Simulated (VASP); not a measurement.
# TiSi (Cmmm) in VASP: a series of runs

Runs on TiSi. Level: PBE. Tasks: single point.

Everything below comes from runs of VASP 6.6.1. Logs are shortened: lines on timing, memory, paths and dates and some standing lists are left out, and cuts for length are marked.

### Step 1. The crystal as given

Symmetry: Cmmm, No. 65, orthorhombic system. The conventional cell has a = 3.632 Å, b = 4.235 Å, c = 3.804 Å, α = 90.00°, β = 90.00°, γ = 90.00°. Around Ti (site symmetry mmm) lie 8 Si at 2.63 to 2.85 Å and 4 Ti at 2.79 Å. Si (site symmetry mmm) has 8 Ti at 2.63 to 2.85 Å and 4 Si at 2.79 Å as nearest neighbours.

The cell comes from a database or a generator and needn't be the stable form of this composition.

### Step 2. Single point, PBE

Input file INCAR:

```
ADDGRID = F ; ALGO = Normal
EDIFF = 1E-6 ; ENCUT = 520
GGA = PE ; ISIF = 2
ISMEAR = -1 ; LASPH = T
LCHARG = F ; LREAL = F
LWAVE = F ; NELM = 100
PREC = Accurate ; SIGMA = 0.15
```

Input file KPOINTS:

```
k-points
0
Gamma
  20 20 15
```

Input file POSCAR:

```
TiSi
1.0
    1.8161780000     -2.1176240000      0.0000000000
    1.8161780000      2.1176240000      0.0000000000
    0.0000000000      0.0000000000      3.8039340000
Ti Si
1 1
Direct
    0.5000000000      0.5000000000      0.0000000000
    0.0000000000      0.0000000000      0.5000000000
```

Potentials or basis: VASP PAW PBE potentials, release 64 (Ti_sv, Si).

Run with:

```bash
> cat potpaw_PBE.64/Ti_sv/POTCAR potpaw_PBE.64/Si/POTCAR > POTCAR
> mpirun -np 1 vasp_std > vasp.out
```

OUTCAR:

```text
EDIFF = 1E-6
   ENCUT = 520
   GGA = PE
   ISIF = 2
   ISMEAR = -1
   LASPH = T
   LREAL = F
   NELM = 100
   PREC = Accurate

 Found    888 irreducible k-points:

 Following reciprocal coordinates:
            Coordinates               Weight
  0.000000  0.000000  0.000000      1.000000
  0.050000 -0.000000  0.000000      4.000000
  0.100000 -0.000000  0.000000      4.000000
  0.150000 -0.000000  0.000000      4.000000
  0.200000 -0.000000  0.000000      4.000000
  0.250000  0.000000  0.000000      4.000000
   k-points           NKPTS =    888   k-points in BZ     NKDIM =    888   number of bands    NBANDS=     12
   number of dos      NEDOS =    301   number of ions     NIONS =      2
   total plane-waves  NPLWV =  16128
   dimension x,y,z NGX =    24 NGY =   24 NGZ =   28
   dimension x,y,z NGXF=    48 NGYF=   48 NGZF=   56
   ions per type =               1   1
   NGX,Y,Z   is equivalent  to a cutoff of  14.30, 14.30, 12.24 a.u.
   NGXF,Y,Z  is equivalent  to a cutoff of  28.60, 28.60, 24.47 a.u.
 SYSTEM =  unknown system
   PREC   = accura    normal or accurate (medium, high low for compatibility)
   ISTART =      0    job   : 0-new  1-cont  2-samecut
   ICHARG =      2    charge: 1-file 2-atom 10-const
   ISPIN  =      1    spin polarized calculation?
   LNONCOLLINEAR =      F non collinear calculations
   LSORBIT =      F    spin-orbit coupling
   LASPH  =      T    aspherical Exc in radial PAW
   ENCUT  =  520.0 eV  38.22 Ry    6.18 a.u.   5.19  5.19  7.07*2*pi/ulx,y,z
   NELM   =    100;   NELMIN=  2; NELMDL= -5     # of ELM steps
   EDIFF  = 0.1E-05   stopping-criterion for ELM
   LREAL  =      F    real-space projection
[... 7 lines left out ...]
   TEBEG  =    0.0;   TEEND  =   0.0 temperature during run
   PSTRESS=    0.0 pullay stress
   NELECT =      16.0000    total number of electrons
   NUPDOWN=      -1.0000    fix difference up-down
   EMIN   =  10.00;   EMAX   =-10.00  energy-range for DOS
   EFERMI =   0.00;   METHOD = LEGACY
   ISMEAR =    -1;   SIGMA  =   0.15  broadening in eV -4-tet -1-fermi 0-gaus
   EFERMI_NEDOS =   21; number of points for ismear=-14 and -15
   IALGO  =     38    algorithm
   IMIX   =      4    mixing-type and parameters
     AMIX     =   0.40;   BMIX     =  1.00
     AMIX_MAG =   1.60;   BMIX_MAG =  1.00
  volume/ion in A,a.u.               =      14.63        98.73
  Fermi-wavevector in a.u.,A,eV,Ry     =   1.338725  2.529824 24.384157  1.792185
  Thomas-Fermi vector in A             =   2.467173
   LORBIT       =      0    0 simple, 1 ext, 2 COOP (PROOUT), +10 PAW based schemes
   GGA     = PE    functional components
[... 5 lines left out ...]
 non-spin polarized calculation
  energy-cutoff  :      520.00
  volume of cell :       29.26
 maximum number of plane-waves:       814
 NGX is ok and might be reduce to    24
   NGX = 11   NGY = 11   NGZ = 15

 number of electron      16.0000004 magnetization

 Free energy of the ion-electron system (eV)
  ---------------------------------------------------
  ext. energy  EPLUGINS =         0.00000000
  ---------------------------------------------------
  free energy    TOTEN  =       -14.36371519 eV

  energy without entropy =      -14.26928698  energy(sigma->0) =      -14.31650108

 E-fermi :  10.1208     XC(G=0): -11.7310

 val. band max:       10.1195698545   @ k =  -0.4500   0.2500   0.2000
 cond. band min:      10.1208714400   @ k =  -0.4500   0.2500   0.4000
 fundamental gap:      0.0013015855
 Fermi energy:        10.1207534299

 k-point     1 :       0.0000    0.0000    0.0000
  band No.  band energies     occupation
      1     -46.5813      2.00000
      2     -22.9859      2.00000
      3     -22.5785      2.00000
      4     -22.4723      2.00000
      5      -1.6015      2.00000
      6       7.7264      2.00000
      7       8.4469      1.99997
      8       8.9940      1.99891
      9      11.7843      0.00003
     10      12.4603      0.00000
     11      13.0298      0.00000
     12      15.2889      0.00000

 k-point     2 :       0.0500   -0.0000    0.0000
  band No.  band energies     occupation
      1     -46.5796      2.00000
      2     -22.9842      2.00000
      3     -22.5850      2.00000
      4     -22.4789      2.00000
      5      -1.5512      2.00000
      6       7.7671      2.00000
      7       8.4112      1.99998
      8       8.9956      1.99890
      9      11.8324      0.00002
     10      12.4684      0.00000
     11      12.9660      0.00000
     12      14.9976      0.00000

 k-point     3 :       0.1000   -0.0000    0.0000
  band No.  band energies     occupation
      1     -46.5747      2.00000
      2     -22.9791      2.00000
      3     -22.6092      2.00000
      4     -22.4923      2.00000
      5      -1.4009      2.00000
      6       7.8815      2.00000
      7       8.3109      1.99999
      8       8.9817      1.99899
      9      11.9634      0.00001
     10      12.5012      0.00000
     11      12.7989      0.00000
     12      14.1772      0.00000

 k-point     4 :       0.1500   -0.0000    0.0000
  band No.  band energies     occupation
      1     -46.5671      2.00000
      2     -22.9713      2.00000
      3     -22.6585      2.00000
      4     -22.5013      2.00000
      5      -1.1526      2.00000
      6       8.0410      2.00000
      7       8.1633      2.00000
      8       8.8945      1.99944
      9      12.1307      0.00000
     10      12.5842      0.00000
     11      12.5946      0.00000
     12      13.3087      0.00000

 k-point     5 :       0.2000   -0.0000    0.0000
  band No.  band energies     occupation
      1     -46.5574      2.00000
      2     -22.9614      2.00000
      3     -22.7293      2.00000
      4     -22.5033      2.00000
      5      -0.8094      2.00000
      6       7.9888      2.00000
      7       8.1312      2.00000
      8       8.7059      1.99984
      9      12.2564      0.00000
     10      12.3811      0.00000
     11      12.6896      0.00000
     12      12.8141      0.00000

 k-point     6 :       0.2500    0.0000    0.0000
  band No.  band energies     occupation
      1     -46.5467      2.00000
      2     -22.9504      2.00000
      3     -22.8112      2.00000
      4     -22.5013      2.00000
      5      -0.3754      2.00000
      6       7.7487      2.00000
      7       7.8071      2.00000
      8       8.7169      1.99983
      9      12.1613      0.00000
     10      12.3248      0.00000
     11      12.5129      0.00000
     12      13.1645      0.00000

 [... further k-points ...]
[... 5 lines left out ...]
  --------------------------------------------------------------------------------------
  -------------------------------------------------------------------------------------
  Total        0.0686702     -0.0155575      0.0486801      0.0000000      0.0000000      0.0000000
  in kB        3.7601807     -0.8518836      2.6655780      0.0000000      0.0000000      0.0000000
  external PRESSURE =       1.8579584 kB  Pullay stress =       0.0000000 kB

 VOLUME and BASIS-vectors are now :
 -----------------------------------------------------------------------------
  energy-cutoff  :      520.00
  volume of cell :       29.26
      direct lattice vectors                 reciprocal lattice vectors
     1.816178000 -2.117624000  0.000000000     0.275303412 -0.236113682  0.000000000
     1.816178000  2.117624000  0.000000000     0.275303412  0.236113682  0.000000000
     0.000000000  0.000000000  3.803934000     0.000000000  0.000000000  0.262885739

 POSITION                                       TOTAL-FORCE (eV/Angst)
 -----------------------------------------------------------------------------------
      1.81618      0.00000      0.00000         0.000000      0.000000      0.000000
      0.00000      0.00000      1.90197        -0.000000     -0.000000      0.000000
 -----------------------------------------------------------------------------------
    total drift:                               -0.000000     -0.000000     -0.000000

  FREE ENERGIE OF THE ION-ELECTRON SYSTEM (eV)
  ---------------------------------------------------
  free  energy   TOTEN  =       -14.3637151885 eV

  energy  without entropy=      -14.2692869813  energy(sigma->0) =      -14.31650108
```

Wall time 92 s (1 thread of Intel Xeon 6975P-C (Granite Rapids), shared host); peak memory 0.44 GiB.

The run converged, but some of its settings lie outside the range that counts as converged, so its numbers aren't taken as properties of the crystal.

Results:

| Item | Value |
| --- | --- |
| Free energy | -14.3637 eV |
| Pressure | 0.2 GPa |
| Band gap on the k mesh | none (metal or under the smearing width) |

### Step 3. Single point, PBE

INCAR is that of step 2.

KPOINTS is that of step 2.

Input file POSCAR:

```
TiSi
1.0
    1.8161780000     -2.1176240000      0.0000000000
    1.8161780000      2.1176240000      0.0000000000
    0.0000000000      0.0000000000      3.8039340000
Ti Si
1 1
Direct
    0.4834930000      0.4984350000      0.0139910000
   -0.0019200000      0.0131110000      0.5008130000
```

Potentials or basis: VASP PAW PBE potentials, release 64 (Ti_sv, Si).

Run with:

```bash
> cat potpaw_PBE.64/Ti_sv/POTCAR potpaw_PBE.64/Si/POTCAR > POTCAR
> mpirun -np 1 vasp_std > vasp.out
```

OUTCAR:

```text
EDIFF = 1E-6
   ENCUT = 520
   GGA = PE
   ISIF = 2
   ISMEAR = -1
   LASPH = T
   LREAL = F
   NELM = 100
   PREC = Accurate

 Found   3002 irreducible k-points:

 Following reciprocal coordinates:
            Coordinates               Weight
  0.000000  0.000000  0.000000      1.000000
  0.050000 -0.000000  0.000000      2.000000
 -0.000000  0.050000  0.000000      2.000000
  0.100000 -0.000000  0.000000      2.000000
 -0.000000  0.100000  0.000000      2.000000
[... 157 lines left out ...]
      6       7.9563      2.00000
      7       8.2452      1.99999
      8       8.8880      1.99945
      9      12.1152      0.00000
     10      12.5722      0.00000
     11      12.5929      0.00000
     12      13.3358      0.00000

 [... further k-points ...]
[... 5 lines left out ...]
  --------------------------------------------------------------------------------------
  -------------------------------------------------------------------------------------
  Total        0.1356885      0.0011563      0.1359264     -0.0000686     -0.0001393     -0.0767323
  in kB        7.4299064      0.0633145      7.4429336     -0.0037542     -0.0076260     -4.2016363
  external PRESSURE =       4.9787182 kB  Pullay stress =       0.0000000 kB

 VOLUME and BASIS-vectors are now :
 -----------------------------------------------------------------------------
  energy-cutoff  :      520.00
  volume of cell :       29.26
      direct lattice vectors                 reciprocal lattice vectors
     1.816178000 -2.117624000  0.000000000     0.275303412 -0.236113682  0.000000000
     1.816178000  2.117624000  0.000000000     0.275303412  0.236113682  0.000000000
     0.000000000  0.000000000  3.803934000     0.000000000  0.000000000  0.262885739

 POSITION                                       TOTAL-FORCE (eV/Angst)
 -----------------------------------------------------------------------------------
      1.78336      0.03164      0.05322         0.331675      0.000210     -0.414617
      1.83650     -2.08579      1.90506        -0.331675     -0.000210      0.414617
 -----------------------------------------------------------------------------------
    total drift:                               -0.000029      0.000053      0.000248

  FREE ENERGIE OF THE ION-ELECTRON SYSTEM (eV)
  ---------------------------------------------------
  free  energy   TOTEN  =       -14.3446062457 eV

  energy  without entropy=      -14.2507152164  energy(sigma->0) =      -14.29766073
```

stdout:

```text
POSCAR found type information on POSCAR TiSi
 POSCAR found :  2 types and       2 ions
 scaLAPACK will be used
 LDA part: xc-table for (Slater+PW92), standard interpolation
 POSCAR, INCAR and KPOINTS ok, starting setup
 FFT: planning ... GRIDC
 FFT: planning ... GRID_SOFT
 FFT: planning ... GRID
 WAVECAR not read
 entering main loop
```

Wall time 4.9 min (1 thread of Intel Xeon 6975P-C (Granite Rapids), shared host); peak memory 1.2 GiB.

The run converged, but some of its settings lie outside the range that counts as converged, so its numbers aren't taken as properties of the crystal.

Results:

```yaml
Free_energy: -14.3446 eV
Pressure: 0.5 GPa
Largest_force: 0.531 eV/Å
Band_gap_on_the_k_mesh: none (metal or under the smearing width)
```

### Step 4. Single point, PBE

INCAR, as its differences from that of step 3:

```diff
@@ -6,2 +6,2 @@
 LWAVE = F ; NELM = 100
-PREC = Accurate ; SIGMA = 0.15
+PREC = Accurate ; SIGMA = 0.1
```

KPOINTS is that of step 3.

Input file POSCAR:

```
TiSi
1.0
    1.8161780000     -2.1176240000      0.0000000000
    1.8161780000      2.1176240000      0.0000000000
    0.0000000000      0.0000000000      3.8039340000
Ti Si
1 1
Direct
    0.5000000000      0.5000000000      0.0000000000
    0.0000000000      0.0000000000      0.5000000000
```

Run with:

```bash
> cat potpaw_PBE.64/Ti_sv/POTCAR potpaw_PBE.64/Si/POTCAR > POTCAR
> mpirun -np 1 vasp_std > vasp.out
```

It took 89 s on 1 thread of Intel Xeon 6975P-C (Granite Rapids), shared host; peak memory 0.44 GiB.

These settings aren't checked as converged: the numbers below hold their error.

Results:

```
Free energy            : -14.3381 eV
Pressure               : 0.0 GPa
Band gap on the k mesh : none (metal or under the smearing width)
```
